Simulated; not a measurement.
**Pt: the effect of functional**

Pt:

```
CELL_PARAMETERS angstrom
2.79699 0.00000 0.00000
-1.39850 2.42227 0.00000
0.00000 0.00000 4.85520
ATOMIC_POSITIONS crystal
Pt 0.33333 0.66667 0.25000
Pt 0.66667 0.33333 0.75000
```

This isn't the form of Pt at room conditions, which is fcc.

The cell isn't the ideal one: volume scaled by 1.04.

Alike in all runs:

| Quantity | Value |
| --- | --- |
| Program | unnamed code |
| Task | single point |
| Potentials or basis | all-electron LAPW, scalar-relativistic |
| Cutoff | 265 eV (chosen from the basis error) |
| Basis error allowed | 0.001 eV/atom |
| k mesh | 11 × 11 × 6 |
| Occupations | fermi-dirac, width 0.05 eV |
| Spin | no spin polarisation |

One run gave: pressure -14.3 GPa. Which functional did it use?
A. LDA
B. PBEsol
C. r2SCAN

C.

```csv
functional,pressure (GPa)
LDA,-23.1
PBEsol,-18.4
r2SCAN,-14.3
```

Timing: 3 timed runs behind this (inputs of 2 atoms) needed 35 to 56 s of wall time each, on one thread of Intel Xeon at 2.7 GHz. The hosts were shared with other jobs. The program was a development build.
